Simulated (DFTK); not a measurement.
# Bi under changes of volume

One of the cells (35.070 Å³/atom); the others are scaled copies at fixed shape and fractional positions:

```
Bi
1.0
     2.26750    1.30914    3.93800
    -2.26750    1.30914    3.93800
     0.00000   -2.61828    3.93800
Bi
2
Direct
  0.76600 0.76600 0.76600
  0.23400 0.23400 0.23400
```

```yaml
Program: DFTK 0.8.2
Functional: BLYP
Potentials_or_basis: dojo.nc.sr.pbe.v0_4_1.standard.upf (PBE)
Cutoff: 898 eV
k_mesh: 4 × 4 × 4
Occupations: fermi-dirac, width 0.05 eV
Spin: no spin polarisation
```

```tsv
volume (Å³/atom)	energy over the lowest point (meV/atom)	pressure (GPa)	largest force (eV/Å)
32.965	144.19	9.4	0.279
33.667	106.18	7.9	0.176
34.368	74.56	6.5	0.080
35.070	?	?	?
35.771	27.94	4.1	0.092
36.472	11.87	3.1	0.169
37.174	0.00	2.2	0.242
```

Question: What does the run at 35.070 Å³/atom give?

Answer: Energy over the lowest point 48.67 meV/atom; pressure 5.3 GPa; largest force 0.008 eV/Å.

Worked out: A Birch-Murnaghan fit of order 3 (a polynomial in V^(-2/3)) to the other rows has no minimum within the range. It gives 48.65 meV/atom at 35.070 Å³/atom, against the run's 48.67, and -dE/dV = 5.3 GPa, against 5.3.

Energies are extrapolated to zero smearing.

Caveats: all runs use coarse meshes; the minimum lies near or beyond the end of the volumes run; the potentials were made for another functional, which shifts forces and pressure.

Timing: 7 timed runs behind this (BLYP single point; inputs of 2 atoms) needed 93 s to 2.2 min of wall time each (median 1.9 min), on one thread of Intel Xeon at 2.5 GHz (Skylake/Cascade Lake). Launch command: `julia --threads=1 run.jl`. The hosts were shared with other jobs, which can slow a run.
